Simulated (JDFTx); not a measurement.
## RbAu under changes of volume

One of the cells (34.410 Å³/atom); the others are scaled copies at fixed shape and fractional positions:

```
Au Rb
1.0
     4.09800    0.00000    0.00000
     0.00000    4.09800    0.00000
     0.00000    0.00000    4.09800
Au Rb
1 1
Cartesian
  0.0000 0.0000 0.0000
  2.0490 2.0490 2.0490
```

```yaml
Program: JDFTx 1.7.0 (patched build)
Functional: LDA
Potentials_or_basis: PseudoDojo-SR-LDA-0.4.1-standard with smoothed tails
Cutoff: 871 eV
Density_cutoff: 6966 eV
k_mesh: 7 × 7 × 7
Occupations: fermi-dirac, width 0.05 eV
Spin: no spin polarisation
```

```tsv
volume (Å³/atom)	energy over the lowest point (meV/atom)	pressure (GPa)	gap on the mesh (eV)
32.345	0.00	-2.0	1.00
33.034	7.41	-2.3	1.01
33.722	15.89	-2.5	1.02
34.410	25.37	-2.7	1.04
35.098	35.62	-2.9	1.05
35.786	46.65	-3.1	1.06
36.475	?	?	?
```

Question: What does the run at 36.475 Å³/atom give?

Answer: Energy over the lowest point 58.27 meV/atom; pressure -3.2 GPa; gap on the mesh 1.07 eV.

Worked out: A Birch-Murnaghan fit of order 3 (a polynomial in V^(-2/3)) to the other rows has no minimum within the range. It gives 58.31 meV/atom at 36.475 Å³/atom, against the run's 58.27, and -dE/dV = -2.8 GPa, against -3.2. A straight line through the other rows of the gap, of slope 0.622 eV per unit of ln V, extrapolates to 1.07 eV, against the run's 1.07.

Energies are extrapolated to zero smearing.

Caveats: spin-orbit coupling is left out, which moves the levels of the heavy elements; an odd mesh through Γ misses points on the zone boundary, where band edges often lie; the cutoff is short for these files and lowers the pressure by up to 1 GPa (some runs).

Run times: 7 timed runs behind this (LDA equation of state; inputs of 2 atoms) took 60 s to 2 min of wall time each (median 64 s), on one thread of Arm Neoverse V1. Launch command: `jdftx -c 1 -i RbAu.in -o RbAu.out`. The hosts were shared with other jobs.
